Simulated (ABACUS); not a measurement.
VO2 under changes of volume

One of the cells (12.336 Å³/atom); the others are scaled copies at fixed shape and fractional positions:

```
CELL_PARAMETERS angstrom
2.51207 -1.53360 0.00000
2.51207 1.53360 0.00000
-1.55291 0.00000 4.80323
ATOMIC_POSITIONS crystal
V 0.00000 0.00000 0.00000
O 0.26167 0.26167 0.79892
O 0.73833 0.73833 0.20108
```

The cell comes from a database or a generator and needn't be the stable form of this composition.

| Item | Value |
| --- | --- |
| Program | ABACUS 3.10.1 |
| Functional | PBEsol |
| Potentials or basis | PseudoDojo NC SR 0.4.1 PBEsol standard |
| Cutoff | 1143 eV |
| Density cutoff | 4572 eV |
| Basis | plane waves |
| k mesh | 10 × 10 × 6 |
| Occupations | fermi-dirac, width 0.05 eV |
| Spin | collinear spin, ferromagnetic start |
| Starting moments | [2.0, 0.0, 0.0] μB |

| volume (Å³/atom) | energy over the lowest point (meV/atom) | pressure (GPa) | largest force (eV/Å) |
| --- | --- | --- | --- |
| 11.596 | 0.00 | -2.9 | 0.494 |
| 11.843 | 7.60 | -6.9 | 0.475 |
| 12.090 | 20.89 | -10.4 | 0.634 |
| 12.336 | 39.24 | -13.5 | 0.853 |
| 12.583 | ? | ? | ? |
| 12.830 | 88.97 | -18.7 | 1.299 |
| 13.077 | 119.40 | -20.9 | 1.505 |

Task: What does the run at 12.583 Å³/atom give?

Result: Energy over the lowest point 62.10 meV/atom; pressure -16.2 GPa; largest force 1.080 eV/Å.

Worked out: A Birch-Murnaghan fit of order 3 (a polynomial in V^(-2/3)) to the other rows has its minimum at 11.43 Å³/atom, just outside them, with B0 = V·E''(V) = 210 GPa and B' = 4.6 at fixed shape and positions, which overstates the stiffness. It gives 62.10 meV/atom at 12.583 Å³/atom, against the run's 62.10, and -dE/dV = -16.2 GPa, against -16.2.

Energies are extrapolated to zero smearing.

Caveats: forces of over 1 eV/Å show positions far from the minimum, so gaps and moduli don't describe the material at rest (some runs).

Cost: 7 timed runs behind this (PBEsol equation of state; inputs of 3 atoms) took 42 s to 1.8 min of wall time each (median 89 s), on 4 MPI ranks of Intel Xeon 6975P-C (Granite Rapids). Launch command: `OMP_NUM_THREADS=1 mpirun -np 4 abacus > log`. The hosts were shared with other jobs, which can slow a run.
